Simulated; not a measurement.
# Fixed-spin-moment curve of CoH (Fm-3m)

The geometry is a structure from the Materials Project, held fixed and not relaxed.

Functional, mesh and filling: PBE, 15×15×15 k mesh, Fermi–Dirac smearing of 0.05 eV. PAW means the program on its default frozen-core files; LAPW is all-electron LAPW. Site moments are integrated in spheres about the atoms, whose radii differ between the methods.

Input of the first run:

```yaml
crystal:
  lattice:
    - [0.0, 1.84296171, 1.84296171]
    - [1.84296171, 0.0, 1.84296171]
    - [1.84296171, 1.84296171, 0.0]
  atoms:
    - { symbol: Co, position: [0.0, 0.0, 0.0], spin: 2.0 }
    - { symbol: H, position: [0.5, 0.5, 0.5] }
magnetization:
  spin_polarized: true
kpoints:
  mp_grid: { grid: [15, 15, 15] }
scf:
  occupations: { method: fermi_dirac, width: 0.05 }
  lower_state_search: "off"
hamiltonian:
  xc: pbe
  pseudopotentials: { kind: paw }
output:
  forces: true
  stress: true
  eigenvalues: true
  populations: true
  dos: { projected: true, de: 0.1, e_range: [-8, 5] }
  write_density: true
  write_potential: true
  elf: true
  volumetric_format: npy
```

Command: `dft run input.yaml --threads 1 --pin off --max-ram 3072MiB --backend cpu --events-out ev --progress --plain --runs-dir out`

The input for «total moment held at 0.79 μB» by PAW differs from it in these lines, output keys apart:

```diff
-    - { symbol: Co, position: [0.0, 0.0, 0.0], spin: 2.0 }
+    - { symbol: Co, position: [0.0, 0.0, 0.0], spin: 0.79 }
+  initial_magnetization: 0.79
+  spin_locking: { lock_magnetization: hard }
```

The input for «total moment held at 1.3 μB» by LAPW differs from it in these lines, output keys apart:

```diff
-    - { symbol: Co, position: [0.0, 0.0, 0.0], spin: 2.0 }
+    - { symbol: Co, position: [0.0, 0.0, 0.0], spin: 1.3 }
+  initial_magnetization: 1.3
+  spin_locking: { lock_magnetization: hard }
-  pseudopotentials: { kind: paw }
+  pseudopotentials: { kind: all_electron, lapw: { basis_error: 0.001 } }
```

The total moment M of the cell is held by giving each spin its own Fermi level. Half their difference over μB is the field that would hold M, so μB·B = dF/dM. Energies count from each method's free run. The held moment starts on the atoms that carry the free run's moments.

Problem. Does the cell keep a net moment when the moments are free, and how does its energy change with a held moment?

Solution. The free run ends with M = 1.18 μB per cell. 
| M (μB/cell) | ΔF PAW (meV/cell) | ΔF LAPW (meV/cell) | B, PAW (T) | largest site moment, PAW (μB) | pressure, PAW (GPa) |
| --- | --- | --- | --- | --- | --- |
| 0.00 | +141.5 | +142.6 | – | 0.00 | -1.7 |
| 0.39 | +113.7 | +114.5 | -2393 | 0.40 | -1.4 |
| 0.79 | +41.3 | – | -3081 | 0.80 | -0.1 |
| 1.06 | +4.9 | +4.9 | -1426 | 1.06 | 1.7 |
| 1.30 | +4.4 | +4.4 | +1504 | 1.28 | 4.2 |
| 1.48 | +38.9 | – | +4670 | 1.43 | 6.9 |
| 1.77 | +177.1 | +177.1 | +11880 | 1.66 | 12.2 |

Against an unpolarised PAW run, spin polarisation gains 70.7 meV per atom; the pressure goes from -1.7 to 2.9 GPa, the usual magnetovolume effect: the magnetic state wants the larger volume.

Problem. Check μB·B = dF/dM between M = 1.48 and 1.77 μB with the PAW numbers.

Solution. ΔF/ΔM = +138.2 meV / 0.29 = +476.5 meV per μB, which is +8232 T with μB = 0.05788 meV/T. The mean of the two holding fields is +8275 T. The slope equals the mean of B over the step, so the two agree where B(M) is nearly straight between its ends, and here they lie within a tenth of each other.

Separate runs put a uniform field on the spins (g = 2):

```json
{"field (T)": "200", "M PAW (μB/cell)": "1.203", "M LAPW (μB/cell)": "1.203"}
{"field (T)": "1000", "M PAW (μB/cell)": "1.271", "M LAPW (μB/cell)": "1.271"}
{"field (T)": "3000", "M PAW (μB/cell)": "1.361", "M LAPW (μB/cell)": "1.361"}
```

The rows needn't lie on one branch: at M = 0 the run is unmagnetised, so slopes across such rows needn't follow B.

The runs typed with the search for lower states off end where their start leads. The magnetic state is the one that this cell and start allow. It needn't be the compound's measured order, which may need a larger cell or be absent.

Timing: 21 timed runs behind this (inputs of 2 atoms) took 1.6 to 23 s of wall time each (median 5 s), on one thread of Arm Neoverse V2. The hosts were shared, and the program was a development build.
